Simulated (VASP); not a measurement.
NbRh:

```
Rh Nb
1.0
     2.84200    0.00000    0.00000
     0.00000    2.84200    0.00000
     0.00000    0.00000    3.80900
Rh Nb
1 1
Direct
  0.50000 0.50000 0.50000
  0.00000 0.00000 0.00000
```

| Item | Value |
| --- | --- |
| Program | VASP 6.6.1 |
| Task | relaxation of cell and atoms |
| Functional | revPBE |
| Potentials or basis | VASP PAW PBE potentials, release 64 (Rh_pv, Nb_sv) |
| Cutoff | 600 eV |
| k mesh | 9 × 9 × 7 |
| Occupations | fermi-dirac, width 0.05 eV |
| Spin | no spin polarisation |

At the start: pressure 9.7 GPa; volume 15.38 Å³/atom.

Q: Where does the relaxation end?

A: Over 7 steps the energy falls by 20.0 meV/atom and the volume is 16.01 Å³/atom (+4.1 %); space group P4/mmm (No. 123, to 0.05 Å).

Step by step:
```
step  energy change (eV)  largest force (eV/Å)  pressure (GPa)  volume (Å³)
   1              0.0000                0.0000            9.68        30.77
   2              0.1233                0.0000          -15.15        35.09
   3             -0.0392                0.0000           -0.52        32.09
   4             -0.0391                0.0000            0.13        32.03
   5             -0.0392                0.0000            0.02        32.06
   6             -0.0400                0.0000            0.09        32.03
   7             -0.0401                0.0000            0.10        32.02
```

Final structure:
```cif
data_structure
_symmetry_space_group_name_H-M 'P 1'
_symmetry_Int_Tables_number 1
_cell_length_a 2.8675
_cell_length_b 2.8675
_cell_length_c 3.8947
_cell_angle_alpha 90.000
_cell_angle_beta 90.000
_cell_angle_gamma 90.000
_cell_volume 32.02
loop_
_atom_site_label
_atom_site_type_symbol
_atom_site_fract_x
_atom_site_fract_y
_atom_site_fract_z
_atom_site_occupancy
Rh1 Rh 0.50000 0.50000 0.50000 1
Nb1 Nb 0.00000 0.00000 0.00000 1
```

Caveat: the PAW data sets were made with another functional, which shifts forces and pressure a little.

The revPBE cell relaxation behind this (2 atoms in its input) needed 2.2 min of wall time on one MPI rank of Intel Xeon 6975P-C (Granite Rapids). Command: `mpirun -np 1 vasp_std > vasp.out`. The host was shared with other jobs.
